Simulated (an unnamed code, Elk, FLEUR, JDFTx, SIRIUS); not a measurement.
## Equation of state of Mo under LDA

It takes space group Im-3m (No. 229, cubic). The conventional cell has a = 3.168 Å, b = 3.168 Å, c = 3.168 Å, α = 90.00°, β = 90.00°, γ = 90.00°. Mo (site symmetry m-3m) has 8 Mo at 2.74 Å as nearest neighbours.

The cell was scaled at fixed shape and fractions and run with the unnamed code, all-electron LAPW, scalar-relativistic; LDA, k mesh 12 × 12 × 12 on the cell of 1 atom, fermi-dirac occupations of 0.05 eV, no spin polarisation, no spin-orbit coupling. Energies are those that the program minimises, any entropy of the smearing included. For a metal such a mesh isn't converged to the digits shown.

| V (Å³/atom) | energy over the lowest row (meV/atom) |
| --- | --- |
| 14.9381 | 0.00 |
| 15.2560 | 1.27 |
| 15.5738 | 14.13 |
| 15.8916 | ? |
| 16.2095 | 69.88 |
| 16.5273 | 110.67 |
| 16.8451 | 158.86 |

Q: Fit the third-order Birch-Murnaghan form, give V0, B0 and B′, and predict the energy left open.

A: With y = (V0/V)^(2/3), E = E0 + (9 V0 B0/16) [(y - 1)³ B′ + (y - 1)² (6 - 4y)]. Least squares through the rows shown give V0 = 15.0630 Å³/atom, E0 = -0.97 meV, B0 = 296.5 GPa (1 eV/Å³ = 160.218 GPa) and B′ = 4.34, with a largest miss of 0.02 meV. At V = 15.8916 the form with these constants gives 37.37 meV; the run gave 37.37 meV an atom. Other set-ups at this level, from all their volumes (Å³/atom, GPa): Elk, all-electron APW+lo, large basis: V0 15.066, B0 296.9; FLEUR, all-electron, FLAPW: V0 15.054, B0 296.4; JDFTx, PseudoDojo-SR-LDA-0.4.1-standard: V0 15.086, B0 296.1; SIRIUS, all-electron FP-LAPW, apw+lo standard: V0 15.052, B0 294.5. Measured volume: 15.59 Å³/atom (pmc:5456621, doi:10.3390/ma9100834), so the fit lies -3.4 % from it. The runs are for a static lattice.

Wall-clock times, where recorded: LDA equation of state in the unnamed code, 34 s on one thread of Arm Neoverse V2. Each time covers all that its run computed. The hosts were shared, and the unnamed code was a development build.
